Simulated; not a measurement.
Si3N4 with Zr replacing Si: Gradients around a point defect

Defect: Zr replacing Si, neutral cell, 42 atoms; a supercell of Si3N4 (space group P6_3/m) built from a COD entry (perhaps calculated rather than measured), with the ions relaxed around the defect (PBE).

Space group Pm (No. 6); a = 7.6044, b = 8.7189, c = 7.6044 Å, β = 120.00°.

| site | Wyckoff | site symmetry | x | y | z |
| --- | --- | --- | --- | --- | --- |
| Zr | 1b | m | 0.4170 | 0.5000 | 0.2615 |
| Si2 | 2c | 1 | 0.4015 | 0.1584 | 0.2299 |
| Si4 | 2c | 1 | 0.1698 | 0.3252 | 0.4129 |
| Si5 | 1a | m | 0.1665 | 0.0000 | 0.4040 |
| Si7 | 1b | m | 0.7865 | 0.5000 | 0.1695 |
| Si8 | 2c | 1 | 0.7610 | 0.1669 | 0.1694 |
| Si10 | 2c | 1 | 0.5915 | 0.3320 | 0.7614 |
| Si11 | 1a | m | 0.5914 | 0.0000 | 0.7642 |
| Si13 | 1b | m | 0.8414 | 0.5000 | 0.6000 |
| Si14 | 2c | 1 | 0.8244 | 0.1657 | 0.5911 |
| Si16 | 2c | 1 | 0.2336 | 0.3315 | 0.8278 |
| Si17 | 1a | m | 0.2312 | 0.0000 | 0.8229 |
| N19 | 1b | m | 0.2932 | 0.5000 | 0.9578 |
| N20 | 2c | 1 | 0.3033 | 0.1648 | 0.9698 |
| N22 | 2c | 1 | 0.3247 | 0.3034 | 0.3166 |
| N23 | 1a | m | 0.3154 | 0.0000 | 0.2910 |
| N25 | 1b | m | 0.0490 | 0.5000 | 0.3202 |
| N26 | 2c | 1 | 0.0186 | 0.1642 | 0.3370 |
| N28 | 2c | 1 | 0.7070 | 0.3341 | 0.0245 |
| N29 | 1a | m | 0.6962 | 0.0000 | 0.0261 |
| N31 | 1b | m | 0.6562 | 0.5000 | 0.6762 |
| N32 | 2c | 1 | 0.6692 | 0.1653 | 0.6973 |
| N34 | 2c | 1 | 0.9728 | 0.3297 | 0.6775 |
| N35 | 1a | m | 0.9689 | 0.0000 | 0.6696 |
| N37 | 1b | m | 0.7118 | 0.5000 | 0.3439 |
| N38 | 2c | 1 | 0.6609 | 0.1672 | 0.3299 |
| N40 | 2c | 1 | 0.3338 | 0.3314 | 0.6700 |
| N41 | 1a | m | 0.3311 | 0.0000 | 0.6630 |

One atom of each set is listed; the run and its k-mesh use a cell of 42 atoms with edges of 7.60, 7.60, 8.72 Å.

All values are calculated (DFT, PBE, plane waves and PAW, scalar-relativistic, 420 eV cutoff, Γ-centred 3×3×2 k-points, Fermi–Dirac smearing 0.01 eV), not measured.

C_Q = eQV_zz/h, which is 24.18 MHz for Q = 1 b and V_zz = 10²¹ V/m²; η = (V_xx − V_yy)/V_zz.

Moments used: Q(91Zr) = -176.0 mb; Q(14N) = 20.44 mb. A dash for C_Q marks nuclei without such a moment.

The last gradient column comes from a run on the pure host: its own cell of 14 atoms at the same lattice, PBE, 4×4×10 k-points, ions relaxed with PBE. Small differences can come from the two k-meshes. Its pressure is 6 GPa.

Question: List the sites by distance from the defect with their parameters.

Answer: The run is not spin-polarised.

| site | atoms alike | distance (Å) | V_zz (10²¹ V/m²) | η | C_Q (MHz) | V_zz (η) in the pure host |
| --- | --- | --- | --- | --- | --- | --- |
| Zr | 1 | 0.00 | -6.98 | 0.88 | 29.7 | Si 0.97 (0.42) |
| N22 | 2 | 1.97 | 2.88 | 0.29 | 1.42 | -4.94 (0.07) |
| N37 | 1 | 2.00 | 3.51 | 0.23 | 1.74 | -4.89 (0.00) |
| N19 | 1 | 2.01 | 3.30 | 0.31 | 1.63 | -4.94 (0.07) |
| N31 | 1 | 2.74 | -3.89 | 0.01 | -1.92 | -4.94 (0.07) |
| Si13 | 1 | 2.96 | 2.54 | 0.14 | – | 0.97 (0.42) |
| Si11 | 1 | 5.51 | 0.96 | 0.37 | – | 0.97 (0.42) |
| N35 | 1 | 5.76 | -5.05 | 0.01 | -2.49 | -4.94 (0.07) |

The nearest sites are listed, then the nearest (where missing) and the farthest of each element: 8 of 28 sites, with |V_zz| up to 5.14 on the others.

Against the pure host, among the host's own atoms, the gradient tensor moves most on N22 at 1.97 Å, by 4.37 along its most changed direction (V_zz from -4.94 to 2.88, now along another axis); on N35, the farthest listed (5.76 Å), it moves by 0.34. On N22, N37 and N19 the largest value lies along another axis than in the host, so the two V_zz can't be compared directly.

The impurity has 4 N at 1.97–2.01 Å; also 2 N at 2.74–3.05 Å.

The defect repeats with the cell of 42 atoms, so it feels its images. Si11 and N35 lie about as near to a second image as to the first, so V_zz and η there (zeros too) aren't those beside a lone defect. The relaxation keeps the site symmetry m of the start, so the impurity can move only within its mirror plane; a start off the site could end lower. Without spin–orbit coupling (the program notes it for Zr) the gradients can shift by some per cent, and by up to a factor of two, as the program warns. The cell keeps the host's lattice, and with the defect in it the PBE pressure is 13 GPa. Where η is near 1 the sign of V_zz means little.

Time and hardware: of two timed runs behind this (inputs of 14 to 42 atoms), the shorter took 13 s of wall time and the longer 3 min, on 1 to 4 threads of Arm Neoverse N1 or Intel Xeon 6975P-C (Granite Rapids). Launch command of the longer: `dft run input.yaml --threads 1 --pin off --max-ram 3072MiB --backend cpu --events-out ev --progress --plain --runs-dir out`. The machines were shared with other jobs. The program was a development build.
